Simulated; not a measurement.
**BeTe (F-43m): phonons against volume**

Wanted: mode Grüneisen parameters of BeTe and a free-energy fit over volumes.

Experimental results on record:
- bulk modulus 67 GPa near room temperature (given in “High-Throughput Prediction of Finite-Temperature Properties using the Quasi-Harmonic Approximation”, 2016, arXiv:1603.06924)

Method: DFT PBE, scalar-relativistic, plane waves, PAW.

The database entry behind the starting cell differs from later determinations by our own check (an axis about 1.5 % short against later determinations), so it need not match the best structure at ambient conditions.

### Step 1. Set-up

The structure is cubic, space group F-43m (No. 216). The conventional cell has a = 5.540 Å, b = 5.540 Å, c = 5.540 Å, α = 90.00°, β = 90.00°, γ = 90.00°. Nearest to Be lie 4 Te at 2.40 Å. Nearest to Te lie 4 Be at 2.40 Å. Farther neighbours and most contacts between anions are not listed.

### Step 2. Probe on a coarse mesh

Before spending time, one coarse run tells the gap and the pressure of the starting cell.

Input file input.yaml:

```yaml
crystal:
  lattice:
    - [0.0, 2.77, 2.77]
    - [2.77, 0.0, 2.77]
    - [2.77, 2.77, 0.0]
  atoms:
    - { symbol: Be, position: [0.0, 0.0, 0.0] }
    - { symbol: Te, position: [0.25, 0.25, 0.25] }
kpoints:
  mp_grid: { grid: [6, 6, 6] }
hamiltonian:
  xc: pbe
scf:
  occupations: { method: gaussian, width: 0.1 }
output:
  forces: true
  stress: true
  eigenvalues: true
```

Started as:

```sh
$ dft run input.yaml --threads 2 --pin off --max-ram 5120MiB --backend cpu --events-out ev --progress --plain --runs-dir out
```

Numbers of over 12 decimals in the logs are rounded to 6 here.

Log:

```text
Engine: dft, aarch64-unknown-linux-gnu
Pseudopotentials: kind: paw
Pseudopotential: Be, paw, valence charge 2, recommended cutoff 420 eV (normal), Be.paw
Pseudopotential: Te, paw, valence charge 16, recommended cutoff 420 eV (normal), Te.paw
Functional definition: PBE
  parameter kappa = 0.804
  parameter beta = 0.066725
  exchange = pbe_x(kappa = kappa, mu = beta*pi^2/3)
  correlation = pbe_c(beta = beta)
Crystal: 2 atoms, lattice volume = 42.508 Å³
Basis set: ecut = 420 eV, 869 PW (Γ), exchange–correlation on 54×54×54 points (8 copies of the dense FFT grid, shifted against one another)
Bands: 13, of which v1, the nominal top of the filled ones, is band 9 counted from 1 (8 counted from 0)
Symmetry: 24 space group operations
Space group: F-43m (ITA 216), of the structure as read, at distance tolerance 3.5e-5 Å
k-points: 16 of 216 (time reversal used)
Non-local potential: Be, projectors of the file, l = 0: 2, l = 1: 2, l = 2: 1
Non-local potential: Te, projectors of the file, l = 0: 2, l = 1: 2, l = 2: 2, l = 3: 2
PAW form: soft (Blöchl's): semilocal exchange-correlation on the pseudo side does not see the compensation charge
PAW one-centre angular grid: Be, 110 points (default); XC on 64 Gauss nodes
PAW one-centre angular grid: Te, 590 points (default); XC on 64 Gauss nodes
Initial density: superposition of atomic densities (neutral atoms: chi_scale 0, normalization atom), corrected by the library's trained network
Initial wavefunctions: pseudopotential atomic-orbital guess
Functional: x = pbe(κ = 0.804, μ = 0.219515), c = pbe(β = 0.066725)
SCF iter   1: F=—  HF=-7073.401809 eV  |F-HF|=—  |Δ(HF+E_count)|=         —  Δρ=6.04e-4  dr2=1.64e-4  ethr=1.77e-3  ⟨swp⟩=6.1  Hψ=1278  notcnv=0
preconditioner: auto → none  [insulator: Δε(μ)=1.864 eV  Ē_g=10.564 eV  σ=0.100 eV  W_gap=1.00  n_scr=14 (ndim 8)  ℏωp=16.1 eV  f_vac=0.007  D(μ)=0.00/eV (n_scr^D=0)  ε∞_Penn≈3.3]
SCF iter   2: F=—  HF=-7073.401645 eV  |F-HF|=—  |Δ(HF+E_count)|=   1.64e-4  Δρ=5.01e-4  dr2=1.62e-4  ethr=9.11e-7  ⟨swp⟩=2.2  Hψ=486  notcnv=0
SCF iter   3: F=—  HF=-7073.401586 eV  |F-HF|=—  |Δ(HF+E_count)|=   5.91e-5  Δρ=2.78e-4  dr2=3.48e-5  ethr=8.98e-7  ⟨swp⟩=2.0  Hψ=346  notcnv=0
SCF iter   4: F=—  HF=-7073.401599 eV  |F-HF|=—  |Δ(HF+E_count)|=   1.24e-5  Δρ=1.58e-4  dr2=3.82e-6  ethr=1.94e-7  ⟨swp⟩=2.7  Hψ=345  notcnv=0
SCF iter   5: F=—  HF=-7073.401640 eV  |F-HF|=—  |Δ(HF+E_count)|=   4.14e-5  Δρ=2.47e-4  dr2=3.87e-5  ethr=2.12e-8  ⟨swp⟩=3.1  Hψ=394  notcnv=0  recentre
SCF iter   6: F=—  HF=-7073.401624 eV  |F-HF|=—  |Δ(HF+E_count)|=   1.61e-5  Δρ=1.24e-4  dr2=9.38e-6  ethr=2.12e-8  ⟨swp⟩=2.0  Hψ=352  notcnv=0
SCF iter   7: F=—  HF=-7073.401622 eV  |F-HF|=—  |Δ(HF+E_count)|=   1.50e-6  Δρ=9.53e-5  dr2=5.65e-6  ethr=2.12e-8  ⟨swp⟩=1.0  Hψ=208  notcnv=0
SCF iter   8: F=—  HF=-7073.401620 eV  |F-HF|=—  |Δ(HF+E_count)|=   2.13e-6  Δρ=4.39e-5  dr2=1.20e-6  ethr=2.12e-8  ⟨swp⟩=2.8  Hψ=361  notcnv=0
SCF iter   9: F=-7073.401620 eV  HF=-7073.401620 eV  |F-HF|=8.68e-8  |Δ(HF+E_count)|=   5.73e-7  Δρ=1.12e-5  dr2=7.96e-8  ethr=5.56e-10  ⟨swp⟩=3.0  Hψ=840  notcnv=0
SCF 1 converged in 9 iterations: F = -7073.401620 eV  dr2 = 7.96e-8
  greatest PAW one-centre occupation: 0.998 electrons in one spin orbital (limit 2), on the Te atom at site 1 (counted from 0), in its partial waves of l = 2
SCF converged after 9 iterations
Free energy (F): -7073.401620 eV
Harris-Foulkes:  -7073.401620 eV  (|F-HF|=8.68e-8)
Internal energy: -7073.401620 eV  (E = F + TS)
E sigma→0 (E₀):  -7073.401620 eV
Fermi energy:    9.026798 eV
--- Per-component energies (eV) ---
  E_band       = -258.208847
  E_kinetic    = 201.234989
  E_local      = -1327.348310  (includes V_loc(G=0)·N_el)
  E_nonlocal   = -304.905917
  E_hartree    = 840.339815
  E_xc         = -143.949822
  E_vxc        = -124.913882  (∫ρ·V_xc dr)
  E_paw        = -4722.856370  (= ΣΔE_a)
  E_vpaw       = -382.942750  (= ΣTr[D̂ρ^β])
  E_aug_tail   = -0.000212  (compensation charges beyond the density's cutoff)
  E_ewald      = -1615.915793
  E_smearing   = -0.000000  (= −TS)
  E_closure    = -0.000000  (closes the sum)
  Σ components = -7073.401620   (vs F -7073.401620, Δ=0.00e0)
--- Forces (eV/Å), atoms counted from 1 ---
  atom   1  Be     0.00000000    -0.00000000    -0.00000000
  atom   2  Te     0.00000000    -0.00000000     0.00000000
  max |Σ_I F_I| component: 2.84e-16 eV/Å
--- Stress (GPa, compression-positive) ---
        4.323315      -0.000000      -0.000000
        0.000000       4.323315       0.000000
       -0.000000       0.000000       4.323315
  P = ⅓ Tr σ = 4.3233 GPa (43.233 kbar)
--- Band table (eV; the first three rows and the last of 16) ---
  k-point 0: bands = [... 5 lower, -4.5390, 8.0954, 8.0954, 8.0954, 11.6801, 11.6801, 11.6801, 12.2896]
  k-point 1: bands = [... 5 lower, -4.2613, 6.0060, 7.6833, 7.6833, 11.6696, 12.2612, 12.2612, 14.1875]
  k-point 2: bands = [... 5 lower, -3.5583, 3.4054, 7.1054, 7.1054, 11.4192, 12.7294, 12.7294, 15.9563]
  k-point 15: bands = [... 5 lower, -2.4995, 3.0775, 4.4793, 4.7853, 11.7993, 12.3766, 15.6229, 15.9340]
```

Run time: 0.83 s. Hardware: 2 threads of Arm Neoverse V1, shared host; peak memory 0.28 GiB.

Numbers from this step:

- pressure: 4.323 GPa
- gap on the k-mesh: 1.863 eV
- volume per atom: 21.25 Å³

The start is under 4.3 GPa at this level and looks like an insulator or semiconductor on this mesh.

### Step 3. Relaxation

Phonons are second derivatives about a minimum, so cell and atoms are relaxed first, inside the symmetry of the start.

input.yaml, the sections that differ from step 2:

```yaml
kpoints:
  mp_grid: { grid: [8, 8, 8] }
scf:
  occupations: { method: gaussian, width: 0.02 }
relax:
  adjacent_minimum: "off"
  f_tol: 0.005
  max_steps: 80
  cell: { stress_tol: 0.05 }
# crystal, hamiltonian, output: as in step 2
```

Log:

```text
[...]
Crystal: 2 atoms, lattice volume = 42.508 Å³
Basis set: ecut = 420 eV, 869 PW (Γ), exchange–correlation on 54×54×54 points (8 copies of the dense FFT grid, shifted against one another)
Bands: 13, of which v1, the nominal top of the filled ones, is band 9 counted from 1 (8 counted from 0)
Symmetry: 24 space group operations
[...]
k-points: 29 of 512 (time reversal used)
[...]
SCF iter   1: F=—  HF=-7073.408165 eV  |F-HF|=—  |Δ(HF+E_count)|=         —  Δρ=6.07e-4  dr2=1.53e-4  ethr=1.77e-3  ⟨swp⟩=6.8  Hψ=2456  notcnv=0
[...]
SCF iter   7: F=-7073.407950 eV  HF=-7073.407950 eV  |F-HF|=1.59e-8  |Δ(HF+E_count)|=   6.52e-8  Δρ=4.71e-6  dr2=1.47e-8  ethr=5.56e-10  ⟨swp⟩=4.4  Hψ=1149  notcnv=0
SCF 1 converged in 7 iterations: F = -7073.407950 eV  dr2 = 1.47e-8
[...]
relax step   1: F+E_penalty+E_count = -7073.40794995 eV  Δ(F+E_penalty+E_count) = +0.000e0 eV  max|allowed force component| = 1.353e-16 eV/Å  Δτ_max = 0.0000 Å  P = +4.277 GPa  Ω = 42.508 Å³  (7 SCF iters, dr2 threshold 1.00e-7 eV, accepted)
Crystal: 2 atoms, lattice volume = 46.309 Å³
Basis set: ecut = 420 eV, 893 PW (Γ), exchange–correlation on 54×54×54 points (8 copies of the dense FFT grid, shifted against one another)
[...]
iter 1 solved again at ethr=1.78e-4 eV; its pass at ethr=3.10e-3 eV (dr2=3.20e-2 eV) is discarded
[...]
SCF iter   5: F=-7073.441237 eV  HF=-7073.441237 eV  |F-HF|=1.83e-7  |Δ(HF+E_count)|=   9.13e-6  Δρ=1.75e-5  dr2=8.90e-8  ethr=1.11e-9  ⟨swp⟩=5.1  Hψ=2156  notcnv=0
SCF 2 converged in 5 iterations: F = -7073.441237 eV  dr2 = 8.90e-8
relax step   2: F+E_penalty+E_count = -7073.44123740 eV  Δ(F+E_penalty+E_count) = -3.329e-2 eV  max|allowed force component| = 5.117e-17 eV/Å  Δτ_max = 0.0000 Å  P = -1.051 GPa  Ω = 46.309 Å³  energy of the carried Pulay correction = -5.746e-4 eV  (5 SCF iters, dr2 threshold 2.00e-7 eV, accepted)
Crystal: 2 atoms, lattice volume = 45.506 Å³
[...]
SCF iter   5: F=-7073.444281 eV  HF=-7073.444281 eV  |F-HF|=4.62e-9  |Δ(HF+E_count)|=   2.40e-7  Δρ=3.11e-6  dr2=2.63e-9  ethr=1.11e-9  ⟨swp⟩=5.9  Hψ=1784  notcnv=0
SCF 3 converged in 5 iterations: F = -7073.444281 eV  dr2 = 2.63e-9
relax step   3: F+E_penalty+E_count = -7073.44428103 eV  Δ(F+E_penalty+E_count) = -3.044e-3 eV  max|allowed force component| = 4.973e-17 eV/Å  Δτ_max = 0.0000 Å  P = -0.103 GPa  Ω = 45.506 Å³  energy of the carried Pulay correction = -4.574e-4 eV  (5 SCF iters, dr2 threshold 2.00e-7 eV, accepted)
[...]
relax step   4: F+E_penalty+E_count = -7073.44432072 eV  Δ(F+E_penalty+E_count) = -3.968e-5 eV  max|allowed force component| = 5.725e-17 eV/Å  Δτ_max = 0.0000 Å  P = +0.003 GPa  Ω = 45.421 Å³  energy of the carried Pulay correction = -4.447e-4 eV  (4 SCF iters, dr2 threshold 2.67e-8 eV, accepted)
[...]
SCF iter   5: F=-7073.444791 eV  HF=-7073.444791 eV  |F-HF|=5.07e-10  |Δ(HF+E_count)|=   2.64e-8  Δρ=2.89e-7  dr2=2.88e-12  ethr=1.00e-12  ⟨swp⟩=5.7  Hψ=2120  notcnv=0
SCF 5 converged in 5 iterations: F = -7073.444791 eV  dr2 = 2.88e-12
relax step   5: F+E_penalty+E_count = -7073.44479103 eV  Δ(F+E_penalty+E_count) = -4.703e-4 eV  max|allowed force component| = 4.915e-17 eV/Å  Δτ_max = 0.0000 Å  P = +0.005 GPa  Ω = 45.421 Å³  stress off target by 4.91e-3 GPa  SCF on the basis re-selected at this cell (its energy is not comparable with the rows above)  (5 SCF iters)
basis re-selected at this cell: Δ(F+E_penalty+E_count) = -4.703e-4 eV, ΔP = +0.002 GPa vs the last step (what re-selecting the basis moved, of the pressure what is left beyond the Pulay correction that the steps carried, after the strain that the cell walked since its last selection, with what the two solves' SCF thresholds leave and, on support functions, any second-order correction that the steps lacked; it is no m [...]
SCF converged after 5 iterations
Free energy (F): -7073.444791 eV
[...]
Internal energy: -7073.444791 eV  (E = F + TS)
E sigma→0 (E₀):  -7073.444791 eV
Fermi energy:    8.199028 eV
[...]
--- Stress (GPa, compression-positive) ---
        0.004913       0.000000      -0.000000
        0.000000       0.004913       0.000000
        0.000000       0.000000       0.004913
  P = ⅓ Tr σ = 0.0049 GPa (0.049 kbar)
--- Band table (eV; the first three rows and the last of 29) ---
  k-point 0: bands = [... 5 lower, -5.0026, 7.1849, 7.1849, 7.1849, 10.8264, 10.8264, 10.8264, 10.8871]
  k-point 1: bands = [... 5 lower, -4.8588, 5.8947, 6.9577, 6.9577, 10.7058, 11.1620, 11.1620, 12.2044]
  k-point 2: bands = [... 5 lower, -4.4632, 3.9287, 6.5313, 6.5313, 10.4726, 11.6875, 11.6875, 14.1381]
  k-point 28: bands = [... 5 lower, -3.1981, 2.6812, 3.5876, 4.0662, 12.4815, 12.7217, 12.7773, 13.3206]
--- Relaxed structure (4 steps of the walk, 4 accepted, 1 SCFs on fresh bases) ---
  F+E_penalty+E_count = -7073.44479103 eV   max|allowed force component| = 4.915e-17 eV/Å   (the final SCF, on the basis selected at the relaxed cell)
  cell:  # Å, volume = 45.4205 Å³
    - [0, 2.831874, 2.831874]
    - [2.831874, 0, 2.831874]
    - [2.831874, 2.831874, 0]
  atoms:
    - { symbol: Be, position: [0, 0, 0] }
    - { symbol: Te, position: [0.25, 0.25, 0.25] }
```

Elapsed: 6.1 s, on 2 threads; peak memory 0.31 GiB.

Relaxation path:

| step | energy less that of the first step (eV) | largest force component (eV/Å) | pressure (GPa) | volume (Å³) |
| --- | --- | --- | --- | --- |
| 1 | 0.0000 | 0.0000 | 4.28 | 42.51 |
| 2 | -0.0333 | 0.0000 | -1.05 | 46.31 |
| 3 | -0.0363 | 0.0000 | -0.10 | 45.51 |
| 4 | -0.0364 | 0.0000 | 0.00 | 45.42 |
| 5* | -0.0368 | 0.0000 | 0.00 | 45.42 |

Relaxation steps marked * repeat the geometry before them on a plane-wave basis chosen anew for their cell, so energy and pressure can jump there.

The run keeps the 24 symmetry operations that it works with, so distortions that break them were not tested.

```
conventional cell, symmetrised  before  after  change
                         a (Å)   5.540  5.664  +2.2 %
                         b (Å)   5.540  5.664  +2.2 %
                         c (Å)   5.540  5.664  +2.2 %
              volume (Å³/atom)   21.25  22.71  +6.9 %
```

Final coordinates:

```xyz
2
Lattice="0.0000 2.8319 2.8319 2.8319 0.0000 2.8319 2.8319 2.8319 0.0000" Properties=species:S:1:pos:R:3 pbc="T T T"
Be    0.0000    0.0000    0.0000
Te    1.4159    1.4159    1.4159
```

This step gave:

```
pressure          : 0.004913 GPa
gap on the k-mesh : 2.028 eV
volume per atom   : 22.71 Å³
```

The relaxation ends with a pressure of 0.00 GPa.

### Step 4. Tight relaxation

The relaxation is repeated with tighter thresholds on force and stress, since phonons are sensitive to what is left; a change of mesh or smearing in the input moves the cell too.

input.yaml, the sections that differ from step 3:

```yaml
crystal:
  lattice:
    - [0.0, 2.8318743641, 2.8318743641]
    - [2.8318743641, 0.0, 2.8318743641]
    - [2.8318743641, 2.8318743641, 0.0]
  atoms:
    - { symbol: Be, position: [0.0, 0.0, 0.0] }
    - { symbol: Te, position: [0.25, 0.25, 0.25] }
scf:
  occupations: { method: fixed }
relax:
  adjacent_minimum: "off"
  f_tol: 0.001
  max_steps: 60
  cell: { stress_tol: 0.01 }
# kpoints, hamiltonian, output: as in step 3
```

Log:

```text
[...]
Crystal: 2 atoms, lattice volume = 45.421 Å³
Basis set: ecut = 420 eV, 893 PW (Γ), exchange–correlation on 54×54×54 points (8 copies of the dense FFT grid, shifted against one another)
Bands: 13, of which v1, the nominal top of the filled ones, is band 9 counted from 1 (8 counted from 0)
Symmetry: 24 space group operations
[...]
k-points: 29 of 512 (time reversal used)
[...]
k-point 28: bands = [... 5 lower, -3.1981, 2.6812, 3.5876, 4.0662, 12.4815, 12.7217, 12.7773, 13.3206]
--- Relaxed structure (1 steps of the walk, 1 accepted, 1 SCFs on fresh bases) ---
[...]
cell:  # Å, volume = 45.4205 Å³
    - [0.0, 2.8318743641, 2.8318743641]
    - [2.8318743641, 0.0, 2.8318743641]
    - [2.8318743641, 2.8318743641, 0.0]
  atoms:
    - { symbol: Be, position: [0.0, 0.0, 0.0] }
    - { symbol: Te, position: [0.25, 0.25, 0.25] }
[key lines of the parts left out:]
SCF converged after 5 iterations
Free energy (F): -7073.444791 eV
Fermi energy:    7.184915 eV
P = ⅓ Tr σ = 0.0049 GPa (0.049 kbar)
```

Run time: 3.2 s. Hardware: 2 threads; peak memory 0.31 GiB; 5.5 s of CPU time.

Little changed from the start: no atom moved by 0.005 Å and no cell edge by 0.1 %.

Numbers from this step:

```yaml
pressure: 0.004914 GPa
```

The residual pressure is 0.0049 GPa, small enough for phonons.

[end of part 1 of 4]

[Logs are printed without paths, hosts, clocks, repeated set-up lines and the standing remarks that a program may print on its own settings, such as how far it seeks lower states.]

[Hosts, paths, dates, database ids (printed as entryN), source tags and the programs' standing remarks are cut or masked in the printed files.]

[A step with changed settings may run another functional than the one named; its input shows which.]

[Of the runs on displaced cells, only some may be shown.]
